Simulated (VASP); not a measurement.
# GeSe (Fm-3m) in VASP: a series of runs

The runs below take GeSe through single point, with PBE+D3(BJ).

Program: VASP 6.6.1. These are calculated values, not measurements. Logs are shortened: lines on timing, memory, paths and dates and some standing lists are left out, and cuts for length are marked.

## (1) Starting point

It takes space group Fm-3m (No. 225, cubic). Conventional cell: a = 5.585 Å, b = 5.585 Å, c = 5.585 Å, α = 90.00°, β = 90.00°, γ = 90.00°. Around Ge (site symmetry m-3m) lie 6 Se at 2.79 Å. Around Se (site symmetry m-3m) lie 6 Ge at 2.79 Å.

Measurements of this composition are mostly on another form, of space group No. 62.

## (2) Single point, PBE+D3(BJ)

Contents of INCAR:

```
SYSTEM = GeSe
PREC = Accurate
ENCUT = 520
EDIFF = 1E-6
ISMEAR = 0
SIGMA = 0.01
LREAL = .FALSE.
LASPH = .TRUE.
NELM = 100
ALGO = Fast
ISIF = 2
LWAVE = .FALSE.
LCHARG = .FALSE.
GGA = PE
IVDW = 12
NBANDS = 17
```

Contents of KPOINTS:

```
regular mesh
0
G
  12 12 12
  0 0 0
```

Contents of POSCAR:

```
GeSe
1.0
    0.0000000000      2.7925101520      2.7925101520
    2.7925101520      0.0000000000      2.7925101520
    2.7925101520      2.7925101520      0.0000000000
Ge Se
1 1
Direct
    0.0000000000      0.0000000000      0.0000000000
    0.5000000000      0.5000000000      0.5000000000
```

Potentials or basis: VASP PAW PBE potentials, release 64 (Ge_d, Se).

Run with:

```
$ cat potpaw_PBE.64/Ge_d/POTCAR potpaw_PBE.64/Se/POTCAR > POTCAR
$ mpirun -np 1 vasp_std > vasp.out
```

OUTCAR:

```text
SYSTEM = GeSe
   PREC = Accurate
   ENCUT = 520
   EDIFF = 1E-6
   ISMEAR = 0
   LREAL = .FALSE.
   LASPH = .TRUE.
   NELM = 100
   ISIF = 2
   GGA = PE
   IVDW = 12
 IVDW          = 12

 ion  position               nearest neighbor table
   1  0.000  0.000  0.000-   2 2.79   2 2.79   2 2.79   2 2.79   2 2.79   2 2.79
   2  0.500  0.500  0.500-   1 2.79   1 2.79   1 2.79   1 2.79   1 2.79   1 2.79

  LATTYP: Found a face centered cubic cell.
 ALAT       =     5.5850203040

  Lattice vectors:

 A1 = (   0.0000000000,   2.7925101520,   2.7925101520)
 A2 = (   2.7925101520,   0.0000000000,   2.7925101520)
 A3 = (   2.7925101520,   2.7925101520,   0.0000000000)

Analysis of symmetry for initial positions (statically):
=====================================================================
 Subroutine PRICEL returns:
 Original cell was already a primitive cell.

 Routine SETGRP: Setting up the symmetry group for a
 face centered cubic supercell.

 Subroutine GETGRP returns: Found 48 space group operations
 (whereof 48 operations were pure point group operations)
 out of a pool of 48 trial point group operations.

The static configuration has the point symmetry O_h .

Analysis of symmetry for dynamics (positions and initial velocities):
=====================================================================
 Subroutine PRICEL returns:
 Original cell was already a primitive cell.

 Routine SETGRP: Setting up the symmetry group for a
 face centered cubic supercell.

 Subroutine GETGRP returns: Found 48 space group operations
 (whereof 48 operations were pure point group operations)
 out of a pool of 48 trial point group operations.

The dynamic configuration has the point symmetry O_h .

 Subroutine INISYM returns: Found 48 space group operations
 (whereof 48 operations are pure point group operations),
 and found     1 'primitive' translations

----------------------------------------------------------------------------------------

                                     Primitive cell

  volume of cell :      43.5526

  direct lattice vectors                    reciprocal lattice vectors
     0.000000000  2.792510152  2.792510152    -0.179050379  0.179050379  0.179050379
     2.792510152  0.000000000  2.792510152     0.179050379 -0.179050379  0.179050379
     2.792510152  2.792510152  0.000000000     0.179050379  0.179050379 -0.179050379

  length of vectors
     3.949205730  3.949205730  3.949205730     0.310124353  0.310124353  0.310124353

  position of ions in fractional coordinates (direct lattice)
     0.000000000  0.000000000  0.000000000
     0.500000000  0.500000000  0.500000000

  ion indices of the primitive-cell ions
   primitive index   ion index
                 1           1
                 2           2

----------------------------------------------------------------------------------------

 KPOINTS: regular mesh

Automatic generation of k-mesh.
 Grid dimensions read from file:
 generate k-points for:   12   12   12

 Generating k-lattice:

  Cartesian coordinates                     Fractional coordinates (reciprocal lattice)
    -0.014920865  0.014920865  0.014920865     0.083333333  0.000000000  0.000000000
     0.014920865 -0.014920865  0.014920865     0.000000000  0.083333333  0.000000000
     0.014920865  0.014920865 -0.014920865     0.000000000  0.000000000  0.083333333

  Length of vectors
     0.025843696  0.025843696  0.025843696

  Shift w.r.t. Gamma in fractional coordinates (k-lattice)
     0.000000000  0.000000000  0.000000000

 Subroutine IBZKPT returns following result:
 ===========================================

 Found     72 irreducible k-points:

 Following reciprocal coordinates:
            Coordinates               Weight
  0.000000  0.000000  0.000000      1.000000
  0.083333  0.000000  0.000000      8.000000
  0.166667  0.000000  0.000000      8.000000
  0.250000  0.000000  0.000000      8.000000
  0.333333  0.000000  0.000000      8.000000
  0.416667  0.000000  0.000000      8.000000
[... 16 lines left out ...]
  0.500000  0.166667  0.000000     24.000000
 -0.416667  0.166667  0.000000     24.000000
 [... further k-points ...]
   k-points           NKPTS =     72   k-points in BZ     NKDIM =     72   number of bands    NBANDS=     17
   number of dos      NEDOS =    301   number of ions     NIONS =      2
   total plane-waves  NPLWV =  27000
   dimension x,y,z NGX =    30 NGY =   30 NGZ =   30
   dimension x,y,z NGXF=    60 NGYF=   60 NGZF=   60
   ions per type =               1   1
   NGX,Y,Z   is equivalent  to a cutoff of  12.63, 12.63, 12.63 a.u.
   NGXF,Y,Z  is equivalent  to a cutoff of  25.26, 25.26, 25.26 a.u.
 SYSTEM =  GeSe
   PREC   = accura    normal or accurate (medium, high low for compatibility)
   ISTART =      0    job   : 0-new  1-cont  2-samecut
   ICHARG =      2    charge: 1-file 2-atom 10-const
   ISPIN  =      1    spin polarized calculation?
   LNONCOLLINEAR =      F non collinear calculations
   LSORBIT =      F    spin-orbit coupling
   LASPH  =      T    aspherical Exc in radial PAW
   ENCUT  =  520.0 eV  38.22 Ry    6.18 a.u.   7.34  7.34  7.34*2*pi/ulx,y,z
   NELM   =    100;   NELMIN=  2; NELMDL= -5     # of ELM steps
   EDIFF  = 0.1E-05   stopping-criterion for ELM
   LREAL  =      F    real-space projection
   EDIFFG = 0.1E-04   stopping-criterion for IOM
   NSW    =      0    number of steps for IOM
   IBRION =     -1    ionic relax: 0-MD 1-quasi-New 2-CG
   NFREE  =      0    steps in history (QN), initial steepest desc. (CG)
   ISIF   =      2    stress and relaxation
   ISYM   =      2    0-nonsym 1-usesym 2-fastsym
   POTIM  = 0.5000    time-step for ionic-motion
   TEBEG  =    0.0;   TEEND  =   0.0 temperature during run
   PSTRESS=    0.0 pullay stress
   NELECT =      20.0000    total number of electrons
   NUPDOWN=      -1.0000    fix difference up-down
   EMIN   =  10.00;   EMAX   =-10.00  energy-range for DOS
   EFERMI =   0.00;   METHOD = LEGACY
   ISMEAR =     0;   SIGMA  =   0.01  broadening in eV -4-tet -1-fermi 0-gaus
   EFERMI_NEDOS =   21; number of points for ismear=-14 and -15
   IALGO  =     68    algorithm
   IMIX   =      4    mixing-type and parameters
     AMIX     =   0.40;   BMIX     =  1.00
     AMIX_MAG =   1.60;   BMIX_MAG =  1.00
  volume/ion in A,a.u.               =      21.78       146.95
  Fermi-wavevector in a.u.,A,eV,Ry     =   1.263029  2.386779 21.704597  1.595243
  Thomas-Fermi vector in A             =   2.396407
   LORBIT       =      0    0 simple, 1 ext, 2 COOP (PROOUT), +10 PAW based schemes
   GGA     = PE    functional components
   LHFCALC =     F    Hartree Fock is set to
   AEXX    =    0.0000 exact exchange contribution
   IVDW    =    12    specifies the selected vdW correction
   LEPSILON=     F    determine dielectric tensor
   LRPA    =     F    only Hartree local field effects (RPA)
 non-spin polarized calculation
 RMM-DIIS sequential band-by-band and
 Gauss-broadening in eV      SIGMA  =   0.01
  energy-cutoff  :      520.00
  volume of cell :       43.55
 maximum number of plane-waves:      1211
 NGX is ok and might be reduce to    30
   NGX = 15   NGY = 15   NGZ = 15

 number of electron      20.0000010 magnetization

 Free energy of the ion-electron system (eV)
  ---------------------------------------------------
  ext. energy  EPLUGINS =         0.00000000
  ---------------------------------------------------
  free energy    TOTEN  =        -8.43216405 eV

  energy without entropy =       -8.43216405  energy(sigma->0) =       -8.43216405

 E-fermi :   5.5548     XC(G=0): -10.2256

 val. band max:        5.4669237028   @ k =   0.5000   0.0000   0.0000
 cond. band min:       5.6628952301   @ k =   0.5000   0.0000   0.0000
 fundamental gap:      0.1959715273
 Fermi energy:         5.5548460633

 k-point     1 :       0.0000    0.0000    0.0000
  band No.  band energies     occupation
      1     -19.7060      2.00000
      2     -19.7060      2.00000
      3     -19.7028      2.00000
      4     -19.7028      2.00000
      5     -19.7028      2.00000
      6      -9.6181      2.00000
[... 9 lines left out ...]
     16      11.3969      0.00000
     17      13.8202      0.00000

 k-point     2 :       0.0833    0.0000    0.0000
  band No.  band energies     occupation
      1     -19.7062      2.00000
      2     -19.7062      2.00000
      3     -19.7027      2.00000
      4     -19.7025      2.00000
      5     -19.7025      2.00000
      6      -9.5473      2.00000
[... 9 lines left out ...]
     16      11.5907      0.00000
     17      14.4183      0.00000

 k-point     3 :       0.1667    0.0000    0.0000
  band No.  band energies     occupation
      1     -19.7067      2.00000
      2     -19.7067      2.00000
      3     -19.7025      2.00000
      4     -19.7016      2.00000
      5     -19.7016      2.00000
      6      -9.3401      2.00000
[... 9 lines left out ...]
     16      12.1329      0.00000
     17      15.7911      0.00000

 k-point     4 :       0.2500    0.0000    0.0000
  band No.  band energies     occupation
      1     -19.7074      2.00000
      2     -19.7074      2.00000
      3     -19.7023      2.00000
      4     -19.7004      2.00000
      5     -19.7004      2.00000
      6      -9.0158      2.00000
[... 9 lines left out ...]
     16      12.9913      0.00000
     17      17.5636      0.00000

 k-point     5 :       0.3333    0.0000    0.0000
  band No.  band energies     occupation
      1     -19.7083      2.00000
      2     -19.7083      2.00000
      3     -19.7020      2.00000
      4     -19.6990      2.00000
      5     -19.6990      2.00000
      6      -8.6198      2.00000
[... 9 lines left out ...]
     16      14.1380      0.00000
     17      18.3377      0.00000

 k-point     6 :       0.4167    0.0000    0.0000
  band No.  band energies     occupation
      1     -19.7089      2.00000
      2     -19.7089      2.00000
      3     -19.7018      2.00000
      4     -19.6980      2.00000
      5     -19.6980      2.00000
      6      -8.2521      2.00000
[... 9 lines left out ...]
     16      15.5378      0.00000
     17      17.3363      0.00000

 k-point     7 :       0.5000    0.0000    0.0000
  band No.  band energies     occupation
      1     -19.7091      2.00000
      2     -19.7091      2.00000
      3     -19.7018      2.00000
      4     -19.6977      2.00000
      5     -19.6977      2.00000
      6      -8.0900      2.00000
[... 9 lines left out ...]
     16      16.8955      0.00000
     17      16.8956      0.00000

 k-point     8 :       0.0833    0.0833    0.0000
  band No.  band energies     occupation
      1     -19.7066      2.00000
      2     -19.7058      2.00000
      3     -19.7030      2.00000
      4     -19.7023      2.00000
      5     -19.7023      2.00000
      6      -9.5238      2.00000
[... 9 lines left out ...]
     16      11.9188      0.00000
     17      13.9312      0.00000
[... 203 lines left out ...]
      1     -19.7083      2.00000
      2     -19.7052      2.00000
      3     -19.7035      2.00000
      4     -19.7009      2.00000
      5     -19.7009      2.00000
      6      -9.2504      2.00000
[... 9 lines left out ...]
     16      13.2398      0.00000
     17      14.2694      0.00000

 k-point    20 :       0.2500    0.1667    0.0000
  band No.  band energies     occupation
      1     -19.7094      2.00000
      2     -19.7052      2.00000
      3     -19.7036      2.00000
      4     -19.7001      2.00000
      5     -19.6998      2.00000
      6      -9.0140      2.00000
[... 9 lines left out ...]
     16      14.0988      0.00000
     17      15.0783      0.00000

 k-point    21 :       0.3333    0.1667    0.0000
  band No.  band energies     occupation
      1     -19.7104      2.00000
      2     -19.7057      2.00000
      3     -19.7032      2.00000
      4     -19.6993      2.00000
      5     -19.6985      2.00000
      6      -8.6813      2.00000
[... 9 lines left out ...]
     16      15.1906      0.00000
     17      16.6573      0.00000

 k-point    22 :       0.4167    0.1667    0.0000
  band No.  band energies     occupation
      1     -19.7109      2.00000
      2     -19.7066      2.00000
      3     -19.7024      2.00000
      4     -19.6987      2.00000
      5     -19.6976      2.00000
      6      -8.3128      2.00000
[... 9 lines left out ...]
     16      16.5349      0.00000
     17      17.3706      0.00000

 k-point    23 :       0.5000    0.1667    0.0000
  band No.  band energies     occupation
      1     -19.7109      2.00000
      2     -19.7074      2.00000
      3     -19.7015      2.00000
      4     -19.6985      2.00000
      5     -19.6972      2.00000
      6      -8.0260      2.00000
[... 9 lines left out ...]
     16      17.0241      0.00000
     17      17.4245      0.00000

 k-point    24 :      -0.4167    0.1667    0.0000
  band No.  band energies     occupation
      1     -19.7104      2.00000
      2     -19.7080      2.00000
      3     -19.7010      2.00000
      4     -19.6985      2.00000
      5     -19.6976      2.00000
      6      -7.9764      2.00000
[... 9 lines left out ...]
     16      15.4667      0.00000
     17      18.4728      0.00000

 [... further k-points ...]

------------------------ aborting loop because EDIFF is reached ----------------------------------------

 Edisp (eV)   -0.70658

 E8    (eV) :    -0.3028

  FORCE on cell =-STRESS in cart. coord.  units (eV):
  Direction    XX          YY          ZZ          XY          YZ          ZX
  --------------------------------------------------------------------------------------
  -------------------------------------------------------------------------------------
  Total      -0.02437    -0.02437    -0.02437     0.00000     0.00000     0.00000
  in kB      -0.89662    -0.89662    -0.89662     0.00000     0.00000     0.00000
  external pressure =       -0.90 kB  Pullay stress =        0.00 kB

 VOLUME and BASIS-vectors are now :
 -----------------------------------------------------------------------------
  energy-cutoff  :      520.00
  volume of cell :       43.55
      direct lattice vectors                 reciprocal lattice vectors
     0.000000000  2.792510152  2.792510152    -0.179050379  0.179050379  0.179050379
     2.792510152  0.000000000  2.792510152     0.179050379 -0.179050379  0.179050379
     2.792510152  2.792510152  0.000000000     0.179050379  0.179050379 -0.179050379

 POSITION                                       TOTAL-FORCE (eV/Angst)
 -----------------------------------------------------------------------------------
      0.00000      0.00000      0.00000         0.000000      0.000000     -0.000000
      2.79251      2.79251      2.79251        -0.000000     -0.000000      0.000000
 -----------------------------------------------------------------------------------
    total drift:                               -0.000000      0.000000      0.000000

  FREE ENERGIE OF THE ION-ELECTRON SYSTEM (eV)
  ---------------------------------------------------
  free  energy   TOTEN  =        -9.1387411119 eV

  energy  without entropy=       -9.1387411119  energy(sigma->0) =       -9.13874111
```

Run time: 30 s. Hardware: 1 thread of Intel Xeon Platinum 8559C (Emerald Rapids), shared host; peak memory 0.21 GiB.

What came out:

```
Free energy                : -9.1387 eV
Pressure                   : -0.1 GPa
Band gap on the k mesh     : 0.20 eV, direct
Dispersion energy per atom : -0.353 eV
```

(Part 1 of 2 ends here.)
